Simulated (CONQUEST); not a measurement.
# ZrGeTe under changes of volume

One of the cells (21.420 Å³/atom); the others are scaled copies at fixed shape and fractional positions:

```xyz
6
Lattice="3.8660 0.0000 0.0000 0.0000 3.8660 0.0000 0.0000 0.0000 8.5990" Properties=species:S:1:pos:R:3 pbc="T T T"
Te    0.0000    1.9330    5.4002
Te    1.9330    0.0000    3.1988
Zr    0.0000    1.9330    2.1412
Zr    1.9330    0.0000    6.4578
Ge    1.9330    1.9330    0.0000
Ge    0.0000    0.0000    0.0000
```

```yaml
Program: CONQUEST 1.3
Functional: PBEsol
Potentials_or_basis: PseudoDojo NC PBEsol, DZP, grid of 40 × 40 × 96 points
k_mesh: 7 × 7 × 3
Occupations: fermi-dirac, width 0.05 eV
Spin: no spin polarisation
```

```csv
volume (Å³/atom),energy over the lowest point (meV/atom),pressure (GPa),largest force (eV/Å)
20.135,31.71,7.8,0.780
20.563,14.46,5.1,0.657
20.992,4.30,2.7,0.611
21.420,0.00,0.7,0.545
21.848,?,?,?
22.277,6.80,-3.3,0.385
22.705,17.92,-4.8,0.352
```

**Question.** What does the run at 21.848 Å³/atom give?

**Answer.** Energy over the lowest point 0.78 meV/atom; pressure -1.3 GPa; largest force 0.441 eV/Å.

Worked out: A Birch-Murnaghan fit of order 3 (a polynomial in V^(-2/3)) to the other rows has its minimum at 21.55 Å³/atom with B0 = V·E''(V) = 101 GPa and B' = 3.2 at fixed shape and positions, which overstates the stiffness. It gives 0.87 meV/atom at 21.848 Å³/atom, against the run's 0.78, and -dE/dV = -1.4 GPa, against -1.3.

Energies are extrapolated to zero smearing.

Caveats: the basis of atomic orbitals isn't converged, which shifts pressures, moduli and gaps.

Timing: 7 timed runs behind this (PBEsol equation of state) took 1.8 to 1.9 min of wall time each (median 1.8 min), on one thread of Intel Xeon Platinum 8488C (Sapphire Rapids). Launch command: `OMP_NUM_THREADS=1 Conquest`. The hosts were shared with other jobs, which can slow a run.
